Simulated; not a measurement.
Space group I4/mmm (No. 139). a = 3.511 Å, b = 3.511 Å, c = 4.941 Å, α = 90.00°, β = 90.00°, γ = 90.00°
```json
{"atom": "Pb", "site": "2a", "symmetry": "4/mmm", "x": "0.0000", "y": "0.0000", "z": "0.0000"}
```

Equation of state of this Pb structure (not necessarily the ground state), with shape and atoms relaxed at each volume where symmetry leaves them free. It has no gap at any of these volumes. All numbers below come from DFT PBE+D3(BJ), scalar-relativistic, plane waves, PAW.

Settings: cutoff 420 eV, Γ-centred mesh 14×14×8 on the computed 2-atom cell, Gaussian smearing of 0.10 eV; no spin polarisation.

```csv
V (Å³/atom),E − E(largest V) (meV/atom),P (GPa)
26.801,44.41,7.96
27.715,6.51,5.44
28.628,-18.32,3.31
29.542,-31.94,1.51
30.456,-36.10,0.00
31.370,-32.35,-1.26
32.283,-22.01,-2.31
33.501,0.00,-3.36
```

Task: Fit a third-order Birch–Murnaghan equation to E(V).

Result: V0 = 30.46 Å³/atom, B0 = 46 GPa, B0' = 4.8.

Spin-orbit coupling is left out, which matters for the bands of heavy elements. An atom lies near a switch of its D3 coefficient C6 between reference coordination numbers, so the dispersion energy changes steeply there and can make or shift the minimum.

Cost: 8 runs of about 13 core-minutes in all, on Arm Neoverse V1 (shared hosts).